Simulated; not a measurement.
Crystal: MoPt2.

```
Pt Mo
1.0
    -1.37400    1.95750    4.11900
     1.37400   -1.95750    4.11900
     1.37400    1.95750   -4.11900
Pt Mo
2 1
Cartesian
  0.0000 0.0000 2.9080
  0.0000 0.0000 5.3300
  0.0000 0.0000 0.0000
```

Base run:

```yaml
Program: an electronic-structure code
Functional: LDA
Potentials_or_basis: all-electron LAPW, scalar-relativistic
Cutoff: 346 eV
Density_cutoff: 1386 eV
Basis_error_allowed: 0.002 eV/atom
k_mesh: 12 × 12 × 12
Occupations: fermi-dirac, width 0.05 eV
Spin: no spin polarisation
```

Its results: pressure 6.0 GPa; largest force 4.764 eV/Å.

The run is repeated on the same cell with these changes: functional from LDA to r2SCAN. What comes out?

Pressure 16.7 GPa; largest force 5.104 eV/Å.

Caveats: forces of over 1 eV/Å show positions far from the minimum, so gaps and moduli don't describe the material at rest.

Not every run made on this cell is shown here.

Wall time of the runs with 3 atoms in the input: LDA band structure, 2.7 min; r2SCAN band structure, 3.1 min. They ran on 2 threads of Arm Neoverse V2. Each time covers all that its run computed. The hosts were shared, and the program was a development build.
